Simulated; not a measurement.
**InPS4: input, output and frames of a trajectory**

Theory: DFT PBE, scalar-relativistic, plane waves, PAW. The runs took a 420 eV cutoff, a shifted (0.5, 0.5, 0.5 steps) 2×2×2 mesh and Fermi–Dirac smearing (0.1 eV). The mesh is coarse. No spin polarisation.

18 atoms, starting at 1.04 times the perfect crystal's volume (space group I-4, the cell as given, not relaxed at this level); Langevin thermostat at 1200 K (friction 0.005 fs⁻¹), fixed cell; 29 steps of 3 fs. The run is short and not equilibrated.

The calculation finished and met its thresholds.

It took 2.3 min on 4 threads of Arm Neoverse V1 (shared host), peak memory 1 GiB.

Command:
```bash
dft run input.yaml --threads 4 --pin off --max-ram 5120MiB --backend cpu --events-out ev --progress --plain --runs-dir out
```

Input:
```yaml
crystal:
  lattice:
    - [2.8484976638, 2.8484976638, -4.5885989399]
    - [5.6969953277, -5.6969953277, 0.0]
    - [-8.5454929915, -2.8484976638, -4.5885989399]
  atoms:
    - { symbol: In, position: [0.3333333333, 0.3333333333, 0.6666666667] }
    - { symbol: In, position: [0.6666666667, 0.6666666667, 0.3333333333] }
    - { symbol: In, position: [0.0, 0.0, 0.0] }
    - { symbol: P, position: [0.1666666667, 0.4166666667, 0.3333333333] }
    - { symbol: P, position: [0.5, 0.75, 0.0] }
    - { symbol: P, position: [0.8333333333, 0.0833333333, 0.6666666667] }
    - { symbol: S, position: [0.3412666667, 0.2325666667, 0.3983333333] }
    - { symbol: S, position: [0.6746, 0.5659, 0.065] }
    - { symbol: S, position: [0.0079333333, 0.8992333333, 0.7316666667] }
    - { symbol: S, position: [0.818, 0.9935, 0.4424] }
    - { symbol: S, position: [0.1513333333, 0.3268333333, 0.1090666667] }
    - { symbol: S, position: [0.4846666667, 0.6601666667, 0.7757333333] }
    - { symbol: S, position: [0.6448666667, 0.0139666667, 0.0947333333] }
    - { symbol: S, position: [0.9782, 0.3473, 0.7614] }
    - { symbol: S, position: [0.3115333333, 0.6806333333, 0.4280666667] }
    - { symbol: S, position: [0.8625333333, 0.4266333333, 0.3978666667] }
    - { symbol: S, position: [0.1958666667, 0.7599666667, 0.0645333333] }
    - { symbol: S, position: [0.5292, 0.0933, 0.7312] }
basis:
  ecutwfc: 420
kpoints:
  mp_grid: { grid: [2, 2, 2], shift: [0.5, 0.5, 0.5] }
hamiltonian:
  xc: pbe
scf:
  occupations: { method: fermi_dirac, width: 0.1034 }
  lower_state_search: "off"
  convergence: { dr2_threshold: 1.0e-07 }
output:
  forces: true
  stress: true
md:
  timestep: 3.0
  n_steps: 29
  ensemble: nvt_langevin
  temperature: 1200.0
  initial_velocities: maxwell_boltzmann
  seed: 41715
  friction: 0.005
```

Output (its end):
```
...
SCF converged after 7 iterations
Free energy (F): -29890.452156 eV
Harris-Foulkes:  -29890.452156 eV  (|F-HF|=4.45e-8)
Internal energy: -29890.451966 eV  (E = F + TS)
E sigma→0 (E₀):  -29890.452061 eV
Entropy (-TS):   -0.000190 eV (-0.011 meV/atom)
Fermi energy:    5.109736 eV
--- Per-component energies (eV) ---
  E_band       = -427.298309
  E_kinetic    = 2227.732668
  E_local      = -6951.871713  (includes V_loc(G=0)·N_el)
  E_nonlocal   = 1547.340334
  E_hartree    = 2637.638786
  E_xc         = -1993.217895
  E_vxc        = -1525.871118  (∫ρ·V_xc dr)
  E_paw        = -21381.202277  (= ΣΔE_a)
  E_vpaw       = -999.908021  (= ΣTr[D̂ρ^β])
  E_aug_tail   = 0.000108  (compensation charges beyond the density's cutoff)
  E_ewald      = -5976.871978
  E_smearing   = -0.000190  (= −TS)
  E_closure    = -0.000000  (closes the sum)
  Σ components = -29890.452156   (vs F -29890.452156, Δ=0.00e0)
--- Forces (eV/Å), atoms counted from 1 ---
  atom   1  In    -0.61464997     0.57482450     0.49322409
  atom   2  In     0.31645262     1.02266606     0.43741094
  atom   3  In    -1.09563537     0.22804025    -0.01292881
  atom   4  P      2.09535161    -1.37716833     1.30087647
  atom   5  P     -0.53360645    -0.20318527    -1.69148081
  atom   6  P      0.17477138    -0.91117749    -0.64129285
  atom   7  S     -1.19829943     0.65263793    -1.58296529
  atom   8  S      0.08131163    -0.57198005     1.13931419
  atom   9  S      0.59994279     1.28433581     0.30896838
  atom  10  S      1.14980612    -0.34717627     0.02514128
  atom  11  S      0.32091401    -0.50577891    -0.62781352
  atom  12  S     -0.10255236     0.40219547    -0.75880089
  atom  13  S     -0.31005863     0.25088245     0.65529645
  atom  14  S     -0.01310909     0.40062637    -0.06931501
  atom  15  S     -0.62607908    -0.53511126     0.44848250
  atom  16  S     -0.14563501     0.33260853    -0.34817124
  atom  17  S     -0.08147837    -0.13736179     0.08007834
  atom  18  S     -0.01744055    -0.55983112     0.84390727
  max |Σ_I F_I| component: 6.85e-5 eV/Å
--- Stress (GPa, compression-positive) ---
        2.205305       0.062930      -0.201048
        0.062930       3.072217       0.175605
       -0.201047       0.175605       1.049692
  P = ⅓ Tr σ = 2.1091 GPa (21.091 kbar)
--- MD trajectory: 29 steps, t = 0.0 → 87.0 fs ---
  final state: T = 673.5 K   F+E_penalty+E_count = -29890.45215619 eV   E_kin = 1.567043 eV
```

Frames along the run (Å, eV/Å; dE is the potential energy from the first frame):

```xyz
18
Lattice="2.849 2.849 -4.589 5.697 -5.697 0.000 -8.545 -2.849 -4.589" Properties=species:S:1:pos:R:3:forces:R:3 pbc="T T T" time_fs=0.00 dE_eV=0.0000 T_K=1133
In   -2.848   -2.848   -4.589   -0.001   -0.004   -0.015
In    2.848   -2.848   -4.589   -0.001   -0.004   -0.015
In    0.000    0.000    0.000   -0.001   -0.004   -0.015
P     0.000   -2.848   -2.294    0.013   -0.003   -0.011
P     5.697   -2.848   -2.294    0.013   -0.003   -0.011
P    -2.848    0.000   -6.883    0.013   -0.003   -0.011
S    -1.107   -1.487   -3.394    0.133   -0.123    0.097
S     4.590   -1.487   -3.394    0.133   -0.123    0.097
S    -1.107   -7.184   -3.394    0.133   -0.123    0.097
S     4.210   -4.590   -5.783   -0.096   -0.088   -0.110
S     1.361   -1.742   -1.195   -0.096   -0.088   -0.110
S    -1.487   -4.590   -5.783   -0.096   -0.088   -0.110
S     1.107    1.487   -3.394   -0.126    0.137    0.130
S    -1.742   -1.361   -7.982   -0.126    0.137    0.130
S     1.107   -4.210   -3.394   -0.126    0.137    0.130
S     1.487   -1.107   -5.783    0.077    0.082   -0.092
S     4.336   -3.955   -1.195    0.077    0.082   -0.092
S    -4.210   -1.107   -5.783    0.077    0.082   -0.092
18
Lattice="2.849 2.849 -4.589 5.697 -5.697 0.000 -8.545 -2.849 -4.589" Properties=species:S:1:pos:R:3:forces:R:3 pbc="T T T" time_fs=9.00 dE_eV=0.5291 T_K=963
In   -2.827   -2.823   -4.612   -0.305   -0.419   -0.355
In    2.854   -2.849   -4.579   -0.045    0.245    0.310
In    0.013    0.000    0.001   -0.083   -0.011   -0.113
P    -0.053   -2.831   -2.260    0.306   -1.402   -0.052
P     5.746   -2.863   -2.294   -0.321    0.221   -0.806
P    -2.853    0.043   -6.886    0.085   -0.627    0.451
S    -1.155   -1.565   -3.386    0.296    1.182    0.090
S     4.657   -1.347   -3.376    0.127   -1.664    0.138
S    -1.079   -7.154   -3.432    0.042   -0.183    0.201
S     4.266   -4.569   -5.775   -0.739   -0.256   -0.229
S     1.362   -1.813   -1.169   -0.218    0.213   -0.087
S    -1.469   -4.620   -5.768    0.199   -0.042    0.070
S     1.201    1.387   -3.401   -0.711    1.061    0.522
S    -1.691   -1.311   -7.994   -0.663    0.040    0.485
S     0.994   -4.251   -3.404    0.284    0.735    0.159
S     1.412   -1.130   -5.792    0.421    0.045    0.076
S     4.329   -3.935   -1.229    0.319   -0.103   -0.050
S    -4.279   -1.161   -5.739    1.005    0.966   -0.810
18
Lattice="2.849 2.849 -4.589 5.697 -5.697 0.000 -8.545 -2.849 -4.589" Properties=species:S:1:pos:R:3:forces:R:3 pbc="T T T" time_fs=15.00 dE_eV=1.1012 T_K=706
In   -2.813   -2.809   -4.625   -0.501   -0.746   -0.566
In    2.858   -2.842   -4.573   -0.008    0.201    0.382
In    0.020   -0.002    0.001   -0.079    0.010   -0.209
P    -0.093   -2.828   -2.242    0.844   -1.645   -0.054
P     5.779   -2.870   -2.315   -0.476    0.240   -0.837
P    -2.861    0.067   -6.873    0.404   -0.942    0.413
S    -1.183   -1.594   -3.386    0.483    1.803    0.208
S     4.705   -1.281   -3.359    0.052   -2.151   -0.006
S    -1.052   -7.148   -3.454   -0.105   -0.118    0.221
S     4.307   -4.564   -5.785   -1.119   -0.169   -0.118
S     1.374   -1.850   -1.148   -0.554    0.253   -0.234
S    -1.462   -4.652   -5.753    0.405    0.045    0.156
S     1.260    1.327   -3.404   -0.916    1.446    0.599
S    -1.659   -1.281   -7.987   -0.924   -0.039    0.637
S     0.917   -4.263   -3.408    0.590    0.903    0.102
S     1.385   -1.143   -5.810    0.302   -0.079    0.324
S     4.333   -3.906   -1.253    0.409   -0.311   -0.003
S    -4.306   -1.189   -5.711    1.192    1.301   -1.015
18
Lattice="2.849 2.849 -4.589 5.697 -5.697 0.000 -8.545 -2.849 -4.589" Properties=species:S:1:pos:R:3:forces:R:3 pbc="T T T" time_fs=24.00 dE_eV=1.7184 T_K=430
In   -2.796   -2.801   -4.649   -0.633   -0.967   -0.721
In    2.870   -2.823   -4.568   -0.024    0.138    0.401
In    0.025   -0.010   -0.006   -0.016    0.046   -0.292
P    -0.130   -2.846   -2.224    1.092   -1.039   -0.208
P     5.823   -2.879   -2.351   -0.314    0.455   -0.480
P    -2.861    0.080   -6.864    0.660   -1.186    0.471
S    -1.217   -1.603   -3.382    0.809    2.013    0.559
S     4.769   -1.224   -3.336   -0.004   -2.422   -0.227
S    -1.009   -7.159   -3.468   -0.443    0.105    0.030
S     4.333   -4.546   -5.805   -1.326   -0.114    0.035
S     1.390   -1.912   -1.113   -0.934    0.368   -0.383
S    -1.438   -4.684   -5.715    0.345   -0.057   -0.044
S     1.328    1.262   -3.387   -1.040    1.798    0.541
S    -1.633   -1.251   -7.971   -0.982   -0.214    0.665
S     0.825   -4.251   -3.405    1.097    0.636   -0.200
S     1.359   -1.161   -5.845   -0.010   -0.330    0.732
S     4.342   -3.848   -1.297    0.408   -0.698    0.172
S    -4.324   -1.210   -5.707    1.316    1.469   -1.053
18
Lattice="2.849 2.849 -4.589 5.697 -5.697 0.000 -8.545 -2.849 -4.589" Properties=species:S:1:pos:R:3:forces:R:3 pbc="T T T" time_fs=33.00 dE_eV=1.8090 T_K=555
In   -2.776   -2.800   -4.680   -0.386   -0.888   -0.498
In    2.887   -2.805   -4.567   -0.109    0.134    0.383
In    0.030   -0.013   -0.019    0.033    0.005   -0.330
P    -0.154   -2.895   -2.221    0.607    0.496   -0.007
P     5.858   -2.857   -2.392    0.019    0.047    0.066
P    -2.844    0.069   -6.851    0.195   -1.155    0.292
S    -1.254   -1.555   -3.343    0.908    1.244    0.819
S     4.844   -1.230   -3.320   -0.222   -1.990   -0.583
S    -0.981   -7.185   -3.473   -0.605    0.229   -0.052
S     4.315   -4.529   -5.832   -0.989    0.025    0.328
S     1.384   -1.963   -1.088   -1.118    0.362   -0.484
S    -1.414   -4.715   -5.680    0.289    0.040   -0.174
S     1.368    1.240   -3.352   -1.025    2.001    0.345
S    -1.630   -1.227   -7.948   -0.660   -0.480    0.472
S     0.762   -4.210   -3.418    1.558   -0.193   -0.748
S     1.325   -1.186   -5.847   -0.041   -0.399    0.826
S     4.369   -3.794   -1.340    0.227   -0.980    0.334
S    -4.323   -1.228   -5.722    1.319    1.500   -0.990
18
Lattice="2.849 2.849 -4.589 5.697 -5.697 0.000 -8.545 -2.849 -4.589" Properties=species:S:1:pos:R:3:forces:R:3 pbc="T T T" time_fs=39.00 dE_eV=1.7141 T_K=661
In   -2.767   -2.802   -4.702   -0.011   -0.675   -0.221
In    2.891   -2.793   -4.572   -0.164    0.069    0.380
In    0.036   -0.017   -0.027    0.075    0.074   -0.366
P    -0.168   -2.932   -2.219    0.146    1.490    0.164
P     5.875   -2.837   -2.434    0.444   -0.719    0.890
P    -2.826    0.037   -6.841   -0.456   -0.476    0.146
S    -1.275   -1.498   -3.299    0.783    0.366    0.762
S     4.896   -1.274   -3.319   -0.593   -1.053   -1.064
S    -0.976   -7.200   -3.472   -0.515    0.064    0.048
S     4.290   -4.506   -5.844   -0.713    0.016    0.454
S     1.371   -1.989   -1.089   -1.101    0.324   -0.446
S    -1.392   -4.743   -5.666    0.119    0.229   -0.266
S     1.389    1.248   -3.324   -0.999    1.951    0.159
S    -1.636   -1.211   -7.929   -0.214   -0.877    0.163
S     0.744   -4.177   -3.443    1.673   -0.686   -1.043
S     1.303   -1.208   -5.831    0.070   -0.298    0.704
S     4.389   -3.758   -1.360    0.169   -1.132    0.370
S    -4.313   -1.224   -5.749    1.286    1.335   -0.834
18
Lattice="2.849 2.849 -4.589 5.697 -5.697 0.000 -8.545 -2.849 -4.589" Properties=species:S:1:pos:R:3:forces:R:3 pbc="T T T" time_fs=48.00 dE_eV=1.6983 T_K=702
In   -2.755   -2.811   -4.728    0.453   -0.273    0.136
In    2.885   -2.780   -4.575   -0.305   -0.018    0.461
In    0.054   -0.036   -0.045   -0.003    0.409   -0.335
P    -0.181   -2.955   -2.203   -0.191    1.692   -0.509
P     5.912   -2.812   -2.483    0.964   -1.895    2.301
P    -2.796   -0.019   -6.831   -1.643    1.211   -0.038
S    -1.292   -1.402   -3.222    0.533   -0.840    0.430
S     4.953   -1.347   -3.330   -1.349    0.768   -1.964
S    -0.993   -7.205   -3.485   -0.134   -0.476    0.364
S     4.234   -4.454   -5.858   -0.225   -0.160    0.483
S     1.327   -2.004   -1.111   -0.594    0.237   -0.174
S    -1.359   -4.785   -5.644   -0.072    0.646   -0.325
S     1.386    1.303   -3.264   -0.616    1.352   -0.337
S    -1.635   -1.189   -7.897    0.677   -1.653   -0.551
S     0.759   -4.156   -3.493    1.171   -0.361   -0.561
S     1.281   -1.232   -5.811    0.246   -0.092    0.493
S     4.429   -3.705   -1.379   -0.011   -1.381    0.471
S    -4.286   -1.208   -5.831    1.096    0.834   -0.346
18
Lattice="2.849 2.849 -4.589 5.697 -5.697 0.000 -8.545 -2.849 -4.589" Properties=species:S:1:pos:R:3:forces:R:3 pbc="T T T" time_fs=54.00 dE_eV=1.6450 T_K=704
In   -2.742   -2.821   -4.742    0.556   -0.073    0.313
In    2.877   -2.776   -4.572   -0.410    0.124    0.562
In    0.068   -0.051   -0.057   -0.182    0.592   -0.311
P    -0.181   -2.946   -2.187   -0.663    1.349   -1.005
P     5.942   -2.817   -2.478    0.546   -1.407    2.517
P    -2.801   -0.028   -6.831   -1.331    1.602   -0.388
S    -1.304   -1.352   -3.166    0.421   -1.302    0.177
S     4.977   -1.379   -3.353   -1.399    1.035   -1.995
S    -1.004   -7.227   -3.503   -0.008   -0.394    0.398
S     4.186   -4.416   -5.857    0.074   -0.402    0.320
S     1.296   -2.002   -1.127   -0.019    0.262    0.151
S    -1.342   -4.816   -5.626   -0.026    0.953   -0.253
S     1.370    1.353   -3.231   -0.045    0.479   -0.774
S    -1.619   -1.187   -7.888    0.782   -1.581   -0.590
S     0.784   -4.130   -3.518    0.806   -0.156   -0.173
S     1.268   -1.244   -5.803    0.506    0.096    0.326
S     4.464   -3.693   -1.376   -0.263   -1.500    0.596
S    -4.251   -1.189   -5.895    0.656    0.322    0.129
18
Lattice="2.849 2.849 -4.589 5.697 -5.697 0.000 -8.545 -2.849 -4.589" Properties=species:S:1:pos:R:3:forces:R:3 pbc="T T T" time_fs=63.00 dE_eV=1.5828 T_K=741
In   -2.716   -2.825   -4.761    0.465    0.047    0.529
In    2.862   -2.774   -4.572   -0.481    0.559    0.819
In    0.092   -0.061   -0.078   -0.526    0.638   -0.296
P    -0.187   -2.907   -2.174   -1.323    0.425   -1.723
P     5.978   -2.852   -2.423   -0.937    1.012    1.780
P    -2.826   -0.009   -6.837    0.524    1.280   -1.364
S    -1.309   -1.302   -3.086    0.227   -1.471   -0.190
S     4.987   -1.420   -3.423   -0.818    0.189   -1.108
S    -1.020   -7.270   -3.522    0.125    0.152    0.289
S     4.119   -4.370   -5.834    0.496   -0.905   -0.153
S     1.253   -2.009   -1.140    1.009    0.519    0.754
S    -1.333   -4.847   -5.597    0.222    1.292   -0.075
S     1.344    1.427   -3.214    1.098   -1.267   -1.510
S    -1.572   -1.212   -7.900    0.105   -0.561    0.007
S     0.817   -4.075   -3.566    0.291    0.036    0.388
S     1.271   -1.255   -5.799    0.671    0.336    0.087
S     4.508   -3.709   -1.354   -0.797   -1.637    0.852
S    -4.197   -1.157   -5.972   -0.351   -0.643    0.912
18
Lattice="2.849 2.849 -4.589 5.697 -5.697 0.000 -8.545 -2.849 -4.589" Properties=species:S:1:pos:R:3:forces:R:3 pbc="T T T" time_fs=72.00 dE_eV=1.5101 T_K=834
In   -2.678   -2.818   -4.778    0.073    0.223    0.581
In    2.848   -2.775   -4.565   -0.255    0.918    0.950
In    0.120   -0.072   -0.102   -0.989    0.449   -0.229
P    -0.232   -2.848   -2.191   -0.395   -0.046   -1.458
P     5.979   -2.874   -2.315   -0.944    1.787   -0.330
P    -2.838    0.027   -6.875    1.559    0.749   -1.462
S    -1.306   -1.268   -3.031   -0.120   -1.114   -0.584
S     4.990   -1.461   -3.528   -0.363   -0.543    0.061
S    -1.049   -7.314   -3.559    0.385    0.971    0.248
S     4.079   -4.348   -5.828    0.706   -1.138   -0.489
S     1.229   -2.002   -1.116    1.094    0.154    0.500
S    -1.323   -4.841   -5.559    0.463    1.318    0.029
S     1.338    1.473   -3.250    0.992   -1.281   -1.158
S    -1.535   -1.228   -7.920   -0.187    0.075    0.195
S     0.843   -4.008   -3.603   -0.149    0.038    0.701
S     1.306   -1.256   -5.820    0.283    0.333   -0.006
S     4.534   -3.764   -1.316   -1.368   -1.644    1.094
S    -4.162   -1.139   -6.037   -0.784   -1.250    1.359
18
Lattice="2.849 2.849 -4.589 5.697 -5.697 0.000 -8.545 -2.849 -4.589" Properties=species:S:1:pos:R:3:forces:R:3 pbc="T T T" time_fs=78.00 dE_eV=1.4520 T_K=790
In   -2.652   -2.815   -4.792   -0.264    0.373    0.586
In    2.843   -2.771   -4.552    0.047    0.975    0.798
In    0.130   -0.083   -0.116   -1.143    0.292   -0.152
P    -0.275   -2.801   -2.230    0.844   -0.665   -0.391
P     5.968   -2.868   -2.247   -0.459    1.026   -1.635
P    -2.831    0.047   -6.915    1.456    0.197   -1.262
S    -1.309   -1.259   -2.989   -0.660   -0.325   -1.091
S     4.978   -1.486   -3.590   -0.172   -0.713    0.659
S    -1.068   -7.327   -3.585    0.555    1.271    0.307
S     4.058   -4.359   -5.841    0.790   -0.913   -0.380
S     1.219   -2.002   -1.093    0.773   -0.223    0.020
S    -1.309   -4.817   -5.527    0.467    1.051   -0.137
S     1.340    1.477   -3.298    0.264   -0.417   -0.250
S    -1.517   -1.240   -7.937   -0.207    0.338    0.153
S     0.859   -3.958   -3.614   -0.405   -0.131    0.688
S     1.334   -1.260   -5.834    0.040    0.350   -0.143
S     4.537   -3.817   -1.281   -1.256   -1.286    0.903
S    -4.141   -1.152   -6.076   -0.671   -1.203    1.326
18
Lattice="2.849 2.849 -4.589 5.697 -5.697 0.000 -8.545 -2.849 -4.589" Properties=species:S:1:pos:R:3:forces:R:3 pbc="T T T" time_fs=87.00 dE_eV=1.5804 T_K=674
In   -2.623   -2.815   -4.810   -0.615    0.575    0.493
In    2.845   -2.766   -4.530    0.316    1.023    0.437
In    0.146   -0.096   -0.137   -1.096    0.228   -0.013
P    -0.321   -2.752   -2.306    2.095   -1.377    1.301
P     5.962   -2.844   -2.195   -0.534   -0.203   -1.691
P    -2.786    0.071   -6.990    0.175   -0.911   -0.641
S    -1.360   -1.249   -2.951   -1.198    0.653   -1.583
S     4.945   -1.525   -3.653    0.081   -0.572    1.139
S    -1.077   -7.316   -3.607    0.600    1.284    0.309
S     4.026   -4.400   -5.849    1.150   -0.347    0.025
S     1.211   -2.022   -1.059    0.321   -0.506   -0.628
S    -1.247   -4.767   -5.475   -0.103    0.402   -0.759
S     1.327    1.479   -3.365   -0.310    0.251    0.655
S    -1.504   -1.252   -7.961   -0.013    0.401   -0.069
S     0.871   -3.891   -3.621   -0.626   -0.535    0.448
S     1.371   -1.252   -5.845   -0.146    0.333   -0.348
S     4.500   -3.900   -1.220   -0.081   -0.137    0.080
S    -4.113   -1.194   -6.118   -0.017   -0.560    0.844
```